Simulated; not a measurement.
Gradients around a point defect in AlH3 with Ga replacing Al

Defect: Ga replacing Al, neutral cell, 32 atoms; a supercell of AlH3 (space group R-3c) built from a COD entry, with all atoms left at the host's positions.

Space group R-3:H (No. 148); a = 8.8618, c = 11.7744 Å, γ = 120.00°.

```
site  Wyckoff  site symmetry       x       y       z
  Ga       3a            -3.  0.0000  0.0000  0.0000
 Al2       9e             -1  0.1667  0.8333  0.3333
 Al5       3b            -3.  0.0000  0.0000  0.5000
 Al6       9d             -1  0.8333  0.1667  0.1667
  H9      18f              1  0.9807  0.1473  0.5833
 H10      18f              1  0.4807  0.6473  0.5833
 H11      18f              1  0.9807  0.6473  0.5833
 H12      18f              1  0.8140  0.8140  0.2500
```

One atom of each set is listed; the run and its k-mesh use a cell of 32 atoms with edges of 6.45, 6.45, 6.45 Å.

Level of theory: DFT, PBE, plane waves and PAW, scalar-relativistic, 420 eV cutoff, Γ-centred 3×3×3 k-points, Fermi–Dirac smearing 0.01 eV.

Conventions: |V_zz| ≥ |V_yy| ≥ |V_xx|, η = (V_xx − V_yy)/V_zz, C_Q = eQV_zz/h.

Moments used: Q(69Ga) = 171.0 mb; Q(2H) = 2.858 mb; Q(27Al) = 146.6 mb.

The last gradient column comes from a run on the pure host: its own cell of 8 atoms at the same lattice, PBE, 9×9×9 k-points, atoms as given. Small differences can come from the two k-meshes.

Q: What gradients do the nuclei at and around the defect feel?

A: The run is not spin-polarised.

| site | atoms alike | distance (Å) | to the next image (Å) | V_zz (10²¹ V/m²) | η | C_Q (MHz) | V_zz (η) in the pure host |
| --- | --- | --- | --- | --- | --- | --- | --- |
| Ga | 1 | 0.00 | 6.45 | -0.11 | 0.00 | -0.471 | Al -0.025 (0.00) |
| H10 | 6 | 1.71 | 4.87 | 1.25 | 0.16 | 0.086 | 1.32 (0.15) |
| H11 | 6 | 3.20 | 4.05 | 1.32 | 0.15 | 0.091 | 1.32 (0.15) |
| Al6 | 3 | 3.22 | 3.22 | -0.18 | 0.21 | -0.651 | -0.025 (0.00) |
| H12 | 6 | 3.37 | 3.91 | 1.32 | 0.15 | 0.091 | 1.32 (0.15) |
| H9 | 6 | 4.19 | 4.87 | 1.32 | 0.15 | 0.091 | 1.32 (0.15) |
| Al2 | 3 | 4.43 | 4.43 | -0.026 | 0.65 | -0.094 | -0.025 (0.00) |
| Al5 | 1 | 5.48 | 5.48 | -0.020 | 0.00 | -0.072 | -0.025 (0.00) |

Against the pure host, among the host's own atoms, the gradient tensor moves most on Al6 at 3.22 Å, by 0.18 along its most changed direction (V_zz from -0.025 to -0.18); on Al5, the farthest listed (5.48 Å), it moves by 0.00.

The impurity has 6 H at 1.71 Å.

The defect repeats with the cell of 32 atoms, so it feels its images. Al6, Al2 and Al5 lie about as near to a second image as to the first, so V_zz and η there (zeros too) aren't those beside a lone defect. The neighbours have not yet relaxed around the defect (largest force 0.11 eV/Å), so a real crystal will differ.

Two timed runs behind this (inputs of 8 to 32 atoms) took 12 s of wall time each, on one thread of Arm Neoverse N1 or Arm Neoverse V2. Launch command of the longer: `dft run input.yaml --threads 1 --pin off --max-ram 2560MiB --backend cpu --events-out ev --progress --plain --runs-dir out`. The machines were shared, and the program was a development build.
